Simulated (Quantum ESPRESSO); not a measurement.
# TaRu (P4/mmm) in Quantum ESPRESSO: reference runs

Reference runs on TaRu: the cell as given and a disturbed copy.

Program: Quantum ESPRESSO 7.5. These are calculated values, not measurements. Logs are shortened: lines on timing, memory, paths and dates and some standing lists are left out, and cuts for length are marked.

## 1. Starting point

It takes space group P4/mmm (No. 123, tetragonal). Conventional cell: a = 3.053 Å, b = 3.053 Å, c = 3.389 Å, α = 90.00°, β = 90.00°, γ = 90.00°. Ta (site symmetry 4/mmm) has 8 Ru at 2.74 Å and 4 Ta at 3.05 Å as nearest neighbours. Ru (site symmetry 4/mmm) has 8 Ta at 2.74 Å and 4 Ru at 3.05 Å as nearest neighbours.

## 2. Single point, PBEsol

The input, pw.in:

```
&CONTROL
  calculation = 'scf'
  prefix = 'pwscf'
  outdir = './tmp'
  pseudo_dir = './pseudo'
  tprnfor = .true.
  tstress = .true.
  disk_io = 'low'
/
&SYSTEM
  ibrav = 0
  celldm(1) = 8
  nat = 2
  ntyp = 2
  ecutwfc = 56
  ecutrho = 448
  nbnd = 22
  occupations = 'smearing'
  smearing = 'fd'
  degauss = 0.00367493
/
&ELECTRONS
  conv_thr = 4d-10
  electron_maxstep = 120
  mixing_beta = 0.5
/
ATOMIC_SPECIES
Ta   180.9479 ta_pbesol_v1.uspp.F.UPF
Ru   101.0700 ru_pbesol_v1.2.uspp.F.UPF
CELL_PARAMETERS alat
  0.7211667323103   0.0000000000000   0.0000000000000
  0.0000000000000   0.7211667323103   0.0000000000000
  0.0000000000000   0.0000000000000   0.8005352295446
ATOMIC_POSITIONS crystal
Ta     0.5000000000    0.5000000000    0.5000000000
Ru     0.0000000000    0.0000000000    0.0000000000
K_POINTS automatic
9 9 8 0 0 0
```

The input, pp_density.in:

```
&INPUTPP
  prefix = 'pwscf'
  outdir = './tmp'
  filplot = 'density.dat'
  plot_num = 0
/
&PLOT
  nfile = 1
  filepp(1) = 'density.dat'
  iflag = 3
  output_format = 6
  fileout = 'density.cube'
/
```

The input, pp_potential.in:

```
&INPUTPP
  prefix = 'pwscf'
  outdir = './tmp'
  filplot = 'potential.dat'
  plot_num = 11
/
&PLOT
  nfile = 1
  filepp(1) = 'potential.dat'
  iflag = 3
  output_format = 6
  fileout = 'potential.cube'
/
```

Potentials or basis: GBRV 1.5 PBEsol.

Run with:

```
OMP_NUM_THREADS=1 mpirun -n 2 pw.x -nk 2 -in pw.in > pw.out
OMP_NUM_THREADS=1 mpirun -n 1 pp.x -in pp_density.in > pp_density.out
OMP_NUM_THREADS=1 mpirun -n 1 pp.x -in pp_potential.in > pp_potential.out
```

pw.out:

```text
This program is part of the open-source Quantum ESPRESSO suite
     for quantum simulation of materials; please cite
[... 13 lines left out ...]
     --------------------
     sticks:   dense  smooth     PW     G-vecs:    dense   smooth      PW
     Sum        1201     593    185                34115    12111    2105

     Using Slab Decomposition

     bravais-lattice index     =            0
     lattice parameter (alat)  =       8.0000  a.u.
     unit-cell volume          =     213.1679 (a.u.)^3
     number of atoms/cell      =            2
     number of atomic types    =            2
     number of electrons       =        29.00
     number of Kohn-Sham states=           22
     kinetic-energy cutoff     =      56.0000  Ry
     charge density cutoff     =     448.0000  Ry
     scf convergence threshold =      4.0E-10
     mixing beta               =       0.5000
     number of iterations used =            8  plain     mixing
     Exchange-correlation= SLA  PW   PSX  PSC
                           (   1   4  10   8   0   0   0)

     celldm(1)=   8.000000  celldm(2)=   0.000000  celldm(3)=   0.000000
     celldm(4)=   0.000000  celldm(5)=   0.000000  celldm(6)=   0.000000

     crystal axes: (cart. coord. in units of alat)
               a(1) = (   0.721167   0.000000   0.000000 )
               a(2) = (   0.000000   0.721167   0.000000 )
               a(3) = (   0.000000   0.000000   0.800535 )

     reciprocal axes: (cart. coord. in units 2 pi/alat)
               b(1) = (  1.386642  0.000000  0.000000 )
               b(2) = (  0.000000  1.386642  0.000000 )
               b(3) = (  0.000000  0.000000  1.249164 )

     PseudoPot. # 1 for Ta read from file:
     ta_pbesol_v1.uspp.F.UPF
     Pseudo is Ultrasoft + core correction, Zval = 13.0
     Generated by new atomic code, or converted to UPF format
     Using radial grid of  921 points,  7 beta functions with:
                l(1) =   0
                l(2) =   0
                l(3) =   1
                l(4) =   1
                l(5) =   2
                l(6) =   2
                l(7) =   3
     Q(r) pseudized with  6 coefficients,  rinner =    1.300   1.300   1.300
                                                       1.300   1.300   1.300
                                                       1.300

     PseudoPot. # 2 for Ru read from file:
     ru_pbesol_v1.2.uspp.F.UPF
     Pseudo is Ultrasoft + core correction, Zval = 16.0
     Generated by new atomic code, or converted to UPF format
     Using radial grid of  967 points,  6 beta functions with:
                l(1) =   0
                l(2) =   0
                l(3) =   1
                l(4) =   1
                l(5) =   2
                l(6) =   2
     Q(r) pseudized with  8 coefficients,  rinner =    1.300   1.300   1.300
                                                       1.300   1.300

     atomic species   valence    mass     pseudopotential
     Ta               13.00   180.94790     Ta( 1.00)
     Ru               16.00   101.07000     Ru( 1.00)

     16 Sym. Ops., with inversion, found

   Cartesian axes

     site n.     atom                  positions (alat units)
         1        Ta     tau(   1) = (   0.3605834   0.3605834   0.4002676  )
         2        Ru     tau(   2) = (   0.0000000   0.0000000   0.0000000  )

     number of k points=    75  Fermi-Dirac smearing, width (Ry)=  0.0037
                       cart. coord. in units 2pi/alat
        k(    1) = (   0.0000000   0.0000000   0.0000000), wk =   0.0030864
        k(    2) = (   0.0000000   0.0000000   0.1561455), wk =   0.0061728
        k(    3) = (   0.0000000   0.0000000   0.3122911), wk =   0.0061728
        k(    4) = (   0.0000000   0.0000000   0.4684366), wk =   0.0061728
        k(    5) = (   0.0000000   0.0000000  -0.6245821), wk =   0.0030864
        k(    6) = (   0.0000000   0.1540713   0.0000000), wk =   0.0123457
[... 67 lines left out ...]
        k(   74) = (   0.6162853   0.6162853   0.4684366), wk =   0.0246914
        k(   75) = (   0.6162853   0.6162853  -0.6245821), wk =   0.0123457

     Dense  grid:    34115 G-vectors     FFT dimensions: (  40,  40,  45)

     Smooth grid:    12111 G-vectors     FFT dimensions: (  27,  27,  32)

     Initial potential from superposition of free atoms

     starting charge      27.9990, renormalised to      29.0000

     negative rho (up, down):  1.686E-01 0.000E+00
     Starting wfcs are   26 randomized atomic wfcs

     Self-consistent Calculation

     iteration #  1     ecut=    56.00 Ry     beta= 0.50
     Davidson diagonalization with overlap
     ethr =  1.00E-02,  avg # of iterations =  3.1

     negative rho (up, down):  1.691E-01 0.000E+00

     total energy              =    -335.75363342 Ry
     estimated scf accuracy    <       0.91911089 Ry

     iteration #  2     ecut=    56.00 Ry     beta= 0.50
     Davidson diagonalization with overlap
     ethr =  3.17E-03,  avg # of iterations =  2.0

     negative rho (up, down):  1.683E-01 0.000E+00

     total energy              =    -335.70267070 Ry
     estimated scf accuracy    <       2.07127625 Ry

     iteration #  3     ecut=    56.00 Ry     beta= 0.50
     Davidson diagonalization with overlap
     ethr =  3.17E-03,  avg # of iterations =  1.9

     negative rho (up, down):  1.698E-01 0.000E+00

     total energy              =    -336.02238633 Ry
     estimated scf accuracy    <       0.15740902 Ry

     iteration #  4     ecut=    56.00 Ry     beta= 0.50
     Davidson diagonalization with overlap
     ethr =  5.43E-04,  avg # of iterations =  1.2

     negative rho (up, down):  1.705E-01 0.000E+00

     total energy              =    -336.04248029 Ry
     estimated scf accuracy    <       0.00455006 Ry

     iteration #  5     ecut=    56.00 Ry     beta= 0.50
     Davidson diagonalization with overlap
     ethr =  1.57E-05,  avg # of iterations =  3.2

     negative rho (up, down):  1.707E-01 0.000E+00

     total energy              =    -336.04353406 Ry
     estimated scf accuracy    <       0.00187321 Ry
[... 10 lines left out ...]
     iteration #  7     ecut=    56.00 Ry     beta= 0.50
     Davidson diagonalization with overlap
     ethr =  6.72E-07,  avg # of iterations =  2.1

     negative rho (up, down):  1.707E-01 0.000E+00

     total energy              =    -336.04360864 Ry
     estimated scf accuracy    <       0.00000042 Ry

     iteration #  8     ecut=    56.00 Ry     beta= 0.50
     Davidson diagonalization with overlap
     ethr =  1.45E-09,  avg # of iterations =  4.0

     negative rho (up, down):  1.707E-01 0.000E+00

     total energy              =    -336.04360903 Ry
     estimated scf accuracy    <       0.00000007 Ry

     iteration #  9     ecut=    56.00 Ry     beta= 0.50
     Davidson diagonalization with overlap
     ethr =  2.55E-10,  avg # of iterations =  1.2

     negative rho (up, down):  1.707E-01 0.000E+00

     total energy              =    -336.04360904 Ry
     estimated scf accuracy    <          1.7E-09 Ry

     iteration # 10     ecut=    56.00 Ry     beta= 0.50
     Davidson diagonalization with overlap
     ethr =  5.83E-12,  avg # of iterations =  3.1

     negative rho (up, down):  1.707E-01 0.000E+00

     End of self-consistent calculation

          k = 0.0000 0.0000 0.0000 (  1503 PWs)   bands (ev):

   -51.5189 -47.0261 -21.5435 -21.4875 -21.4875 -13.4231 -13.2878 -13.2878
    12.6765  15.5114  15.7360  19.0161  19.0161  19.8759  21.8251  23.1642
    25.7186  25.8312  25.8312  27.8333  30.6394  30.6394

          k = 0.0000 0.0000 0.1561 (  1495 PWs)   bands (ev):

   -51.5181 -47.0259 -21.5485 -21.4859 -21.4859 -13.4527 -13.2895 -13.2895
    12.9776  15.7149  15.8852  19.0617  19.0617  19.9578  21.4703  23.1130
    25.0458  25.0458  25.5420  27.0136  31.7583  31.7583

          k = 0.0000 0.0000 0.3123 (  1499 PWs)   bands (ev):

   -51.5163 -47.0257 -21.5604 -21.4818 -21.4818 -13.5234 -13.2936 -13.2936
    13.8198  16.2144  16.3197  19.2046  19.2046  20.1745  20.5810  22.7810
    23.7038  23.7038  25.1048  25.5329  34.0733  34.0733

          k = 0.0000 0.0000 0.4684 (  1512 PWs)   bands (ev):

   -51.5144 -47.0254 -21.5723 -21.4777 -21.4777 -13.5933 -13.2977 -13.2977
    14.9922  16.6235  16.9767  19.4230  19.4230  19.5163  20.4275  21.9293
    22.6208  22.6208  24.6421  24.6647  36.6521  36.6524

          k = 0.0000 0.0000-0.6246 (  1512 PWs)   bands (ev):

   -51.5137 -47.0253 -21.5772 -21.4760 -21.4760 -13.6220 -13.2994 -13.2994
    15.8353  16.5287  17.4758  18.8595  19.5549  19.5549  20.5472  21.4089
    22.1830  22.1830  24.4383  24.4429  36.2209  37.2478

          k = 0.0000 0.1541 0.0000 (  1511 PWs)   bands (ev):

   -51.5172 -47.0240 -21.5400 -21.5053 -21.4850 -13.4227 -13.3448 -13.2858
    12.9758  15.6892  15.9475  18.9563  19.1183  19.7988  21.8581  23.0046
    24.4984  24.9622  25.6212  29.4402  29.7030  31.7092

          k = 0.0000 0.1541 0.1561 (  1511 PWs)   bands (ev):

   -51.5165 -47.0238 -21.5461 -21.5038 -21.4834 -13.4515 -13.3440 -13.2870
    13.2606  15.8846  16.0943  18.9710  19.0517  19.9536  21.5975  22.9578
    23.8462  24.2574  25.7576  28.3817  30.8345  32.4687

          k = 0.0000 0.1541 0.3123 (  1500 PWs)   bands (ev):

   -51.5148 -47.0233 -21.5598 -21.5010 -21.4796 -13.5181 -13.3443 -13.2900
    14.0512  16.3285  16.5442  19.0008  19.0219  20.1662  20.9414  22.3485
    23.1586  23.3502  25.4687  26.5890  32.9092  34.3708
[... 373 lines left out ...]
          k = 0.6163 0.6163 0.0000 (  1526 PWs)   bands (ev):

   -51.4937 -46.9873 -21.6381 -21.6367 -21.4968 -13.6542 -13.6497 -13.3725
    15.3991  15.5931  16.8825  16.9588  21.0562  21.9165  22.7753  23.0270
    24.1375  25.7066  26.0367  26.6075  31.4996  33.3461

          k = 0.6163 0.6163 0.1561 (  1523 PWs)   bands (ev):

   -51.4933 -46.9866 -21.6349 -21.6339 -21.5050 -13.6582 -13.6547 -13.3956
    15.6674  15.8497  16.9528  17.0309  20.9002  21.4262  22.4666  22.5127
    24.2465  26.0347  26.5569  27.4499  31.3272  32.9551

          k = 0.6163 0.6163 0.3123 (  1513 PWs)   bands (ev):

   -51.4923 -46.9847 -21.6273 -21.6273 -21.5246 -13.6680 -13.6670 -13.4512
    16.3467  16.5597  17.1778  17.2949  20.2557  20.2915  21.9545  22.0867
    24.5399  26.0816  28.0313  29.0498  30.7921  31.2942

          k = 0.6163 0.6163 0.4684 (  1507 PWs)   bands (ev):

   -51.4914 -46.9829 -21.6207 -21.6197 -21.5441 -13.6793 -13.6776 -13.5064
    17.0696  17.4293  17.5756  17.8763  19.2430  19.3173  21.4719  21.7876
    24.8947  26.1339  28.9982  29.6680  30.6113  31.1265

          k = 0.6163 0.6163-0.6246 (  1502 PWs)   bands (ev):

   -51.4910 -46.9821 -21.6179 -21.6165 -21.5522 -13.6844 -13.6815 -13.5291
    17.5192  17.6942  17.9503  18.4121  18.7229  18.7532  20.9923  21.7567
    25.0726  26.1557  29.1617  29.2177  31.0907  31.3919

     the Fermi energy is    21.4090 ev

!    total energy              =    -336.04360904 Ry
     estimated scf accuracy    <          1.8E-10 Ry
     smearing contrib. (-TS)   =      -0.00154780 Ry
     internal energy E=F+TS    =    -336.04206124 Ry

     The total energy is F=E-TS. E is the sum of the following terms:
     one-electron contribution =     -56.55480017 Ry
     hartree contribution      =      45.96821693 Ry
     xc contribution           =     -67.79024139 Ry
     ewald contribution        =    -257.66523661 Ry

     convergence has been achieved in  10 iterations

     negative rho (up, down):  1.707E-01 0.000E+00

     Forces acting on atoms (cartesian axes, Ry/au):

     atom    1 type  1   force =     0.00000000    0.00000000    0.00000000
     atom    2 type  2   force =     0.00000000    0.00000000    0.00000000

     Total force =     0.000000     Total SCF correction =     0.000000

     Computing stress (Cartesian axis) and pressure

     negative rho (up, down):  1.707E-01 0.000E+00
          total   stress  (Ry/bohr**3)                   (kbar)     P=      -53.41
  -0.00038176   0.00000000   0.00000000          -56.16        0.00        0.00
   0.00000000  -0.00038176   0.00000000            0.00      -56.16        0.00
   0.00000000   0.00000000  -0.00032569            0.00        0.00      -47.91

=------------------------------------------------------------------------------=
   JOB DONE.
=------------------------------------------------------------------------------=
```

It took 22 s on 2 MPI ranks of Arm Neoverse V2, shared host; peak memory 0.36 GiB.

What came out:

* Free energy: -4572.1062 eV
* Pressure: -5.3 GPa
* Band gap on the k mesh: none (metal or under the smearing width)

The run has no spin-orbit coupling, so splittings on Ta are missing.

## 3. Single point, PBEsol (atoms moved at random, drawn with an rms of 0.05 Å)

The input, pw.in:

```
&CONTROL
  calculation = 'scf'
  prefix = 'pwscf'
  outdir = './tmp'
  pseudo_dir = './pseudo'
  tprnfor = .true.
  tstress = .true.
  disk_io = 'nowf'
/
&SYSTEM
  ibrav = 0
  nat = 2
  ntyp = 2
  ecutwfc = 56
  ecutrho = 448
  nbnd = 22
  occupations = 'smearing'
  smearing = 'fd'
  degauss = 0.00367493
/
&ELECTRONS
  conv_thr = 4d-10
  electron_maxstep = 120
  mixing_beta = 0.5
/
ATOMIC_SPECIES
Ta   180.9479 ta_pbesol_v1.uspp.F.UPF
Ru   101.0700 ru_pbesol_v1.2.uspp.F.UPF
CELL_PARAMETERS angstrom
   3.0530000000    0.0000000000    0.0000000000
   0.0000000000    3.0530000000    0.0000000000
   0.0000000000    0.0000000000    3.3890000000
ATOMIC_POSITIONS crystal
Ta     0.5018360000    0.5088510000    0.4846810000
Ru     0.0010170000   -0.0066490000   -0.0035920000
K_POINTS automatic
9 9 8 0 0 0
```

Potentials or basis: GBRV 1.5 PBEsol.

Run with:

```
OMP_NUM_THREADS=1 mpirun -n 2 pw.x -nk 2 -in pw.in > pw.out
```

It took 64 s on 2 MPI ranks of Arm Neoverse V2, shared host; peak memory 0.48 GiB.

Results (log left out):

* Free energy: -4572.0969 eV
* Pressure: -5.1 GPa
* Largest force: 0.303 eV/Å
* Band gap on the k mesh: none (metal or under the smearing width)

Forces on the atoms (eV/Å):
```
Ta  -0.012 -0.235  0.191
Ru   0.012  0.235 -0.191
```

Stress tensor (GPa, compression positive):
```
-5.24  0.01  0.00
 0.01 -5.40 -0.03
 0.00 -0.03 -4.52
```

Levels at points of the mesh, in eV from the Fermi level:
| k point | band 11 | band 12 | band 13 | band 14 | band 15 | band 16 | band 17 | band 18 |
| --- | --- | --- | --- | --- | --- | --- | --- | --- |
| (0.00, 0.00, 0.00) | -5.67 | -2.40 | -2.38 | -1.53 | 0.41 | 1.74 | 4.31 | 4.40 |
| (0.00, 0.00, -0.50) | -3.97 | -2.59 | -1.86 | -1.77 | -0.89 | -0.02 | 0.80 | 0.80 |

Spin-orbit coupling is left out, which matters for the levels of Ta.
